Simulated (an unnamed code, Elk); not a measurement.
**ZnPd: computed DOS**

```yaml
crystal:
  lattice:
    - [2.89914, 0.00000, 0.00000]
    - [0.00000, 2.89914, 0.00000]
    - [0.00000, 0.00000, 3.34600]
  atoms:
    - { symbol: Zn, position: [0.50000, 0.50000, 0.50000] }
    - { symbol: Pd, position: [0.00000, 0.00000, 0.00000] }
```

The cell is COD entry 1538775, as deposited and not checked against the literature; nothing was relaxed.

Spin polarisation is left out, and whether a magnetic state lies lower isn't shown here.

The calculation used DFT, PBE, all-electron APW+lo, Dirac cores, scalar-relativistic bands (Elk 11.2.3 with local patches).

The runs use a Γ-centred 11×11×10 k mesh, Fermi–Dirac smearing of 0.0272 eV, R·Kmax = 8 on the mean sphere radius, lmax = 10, no spin polarisation; the unnamed code's LAPW agrees with Elk's plain run of this crystal in finding no gap (where the two part, Elk's levels and gaps are left out).

Question: Which of the resolved shells contributes most within 0.3 eV of the Fermi level?

Answer: Pd d, with 41 % of all states there; Zn p follows with 10 %.

Question: Where is the centre of the filled Pd d states between -15 eV and the top of the filled states?

Answer: -3.17 eV from the Fermi level.

Question: Tabulate the density of states.

Answer: States per eV and cell, averaged over 0.6 eV, from -5.5 to 3.5 eV, with energies (bin centres) from the Fermi level; empty bins are left out. The partial columns, the largest 5 alone, are parts inside the muffin-tin spheres by angular momentum, or the part between the spheres (interstitial), summed over atoms of an element.
```tsv
E (eV)	total	Pd d	interstitial	Zn d	Zn p	Zn s
-5.3	1.22	0.43	0.31	0.23	0.04	0.16
-4.8	0.74	0.37	0.18	0.08	0.04	0.04
-4.2	2.72	1.74	0.54	0.19	0.12	0.03
-3.6	3.38	2.38	0.57	0.21	0.11	0.02
-3.0	2.83	2.18	0.39	0.12	0.08	0.01
-2.4	3.68	3.07	0.34	0.14	0.05	0.01
-1.9	2.60	2.14	0.25	0.09	0.04	0.02
-1.3	0.74	0.48	0.14	0.02	0.03	0.02
-0.7	0.49	0.23	0.13	0.02	0.04	0.01
-0.1	0.44	0.17	0.13	0.02	0.04	0.01
0.5	0.68	0.30	0.19	0.02	0.07	0.02
1.0	0.65	0.25	0.19	0.02	0.08	0.02
1.6	0.55	0.17	0.18	0.02	0.07	0.03
2.2	0.47	0.13	0.16	0.02	0.06	0.03
2.8	0.41	0.09	0.15	0.02	0.06	0.03
3.3	0.37	0.08	0.13	0.01	0.05	0.04
```

Wall time with 2 atoms in the input: unnamed code, 42 s, on one thread (processor not recorded). The unnamed code was a development build.
